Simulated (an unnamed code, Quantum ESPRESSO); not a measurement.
TiMo: the pressure in 2 programs

The cell as given:

It takes space group Cmmm (No. 65, orthorhombic). Conventional cell: a = 3.187 Å, b = 4.721 Å, c = 4.251 Å, α = 90.00°, β = 90.00°, γ = 90.00°. Mo (site symmetry mmm) has 4 Ti at 2.66 Å and 4 Mo at 2.85 Å as nearest neighbours. Ti (site symmetry mmm) has 4 Mo at 2.66 Å and 4 Ti at 2.85 Å as nearest neighbours.

The cell comes from a database or a generator and needn't be the stable form of this composition.

Kept alike: task relaxation of cell and atoms; functional PBEsol; k mesh 10 × 10 × 6; occupations fermi-dirac, width 0.05 eV; no spin polarisation. The mesh is that of the run's cell of 2 atoms. No spin-orbit coupling.

- A: unnamed code, all-electron LAPW, scalar-relativistic
- B: Quantum ESPRESSO, GBRV 1.5 PBEsol, cutoff 707 eV

| pressure (GPa) | A: volume (Å³/atom) | B: volume (Å³/atom) |
| --- | --- | --- |
| 0 | 15.396 | 15.379 |
| 5 | 15.013 | 14.999 |
| 10 | 14.671 | 14.659 |
| 20 | 14.080 | 14.069 |

Values hold for each row's relaxed cell, which stops near the pressure aimed at. The runs follow the start's structure, whether or not it is the stable one at these pressures.

Task: How large is the effect of the pressure, and do the programs agree on it?

Result: From 0 to 20 GPa the volume moves by -1.316 in A, -1.310 in B (Å³/atom). Row by row the programs differ by 0.011 to 0.017, and over this span the shifts, as printed, agree within 1 %.

Wall-clock times with 2 atoms in the input: PBEsol cell relaxation in the unnamed code (4 runs), 3.1 to 4.7 min each on one thread of Intel Xeon at 2.5 GHz (Skylake/Cascade Lake). Each time covers all that its run computed. The hosts were shared, and the unnamed code was a development build. The version of Quantum ESPRESSO was 7.5.
